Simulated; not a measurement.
## HgTe: the effect of functional

HgTe:

```
Hg Te
1.0
     0.00000    3.15866    3.15866
     3.15866    0.00000    3.15866
     3.15866    3.15866    0.00000
Hg Te
1 1
Direct
  0.00000 0.00000 0.00000
  0.50000 0.50000 0.50000
```

Measurements of this composition are mostly on another form, of space group No. 216.

The cell isn't the ideal one: volume scaled by 0.98.

Alike in all runs:

| Property | Result |
| --- | --- |
| Program | unnamed code |
| Task | single point |
| Potentials or basis | all-electron LAPW, scalar-relativistic |
| Cutoff | 191 eV (chosen from the basis error) |
| Basis error allowed | 0.001 eV/atom |
| k mesh | 7 × 7 × 7 |
| Occupations | fermi-dirac, width 0.05 eV |
| Spin | no spin polarisation |

Question: One run gave: pressure -6.0 GPa. Which functional did it use?
A. LDA
B. r2SCAN
C. PBEsol

Answer: C.

| functional | pressure (GPa) |
| --- | --- |
| LDA | -7.5 |
| PBEsol | -6.0 |
| r2SCAN | -4.4 |

Wall-clock times with 2 atoms in the input: PBEsol single point, 5.7 s; LDA single point, 6 s; r2SCAN single point, 8.3 s. They ran on one thread of AMD EPYC 7R43 (Zen 3). The times give a sense of scale, and aren't a controlled comparison. The hosts were shared, and the program was a development build.
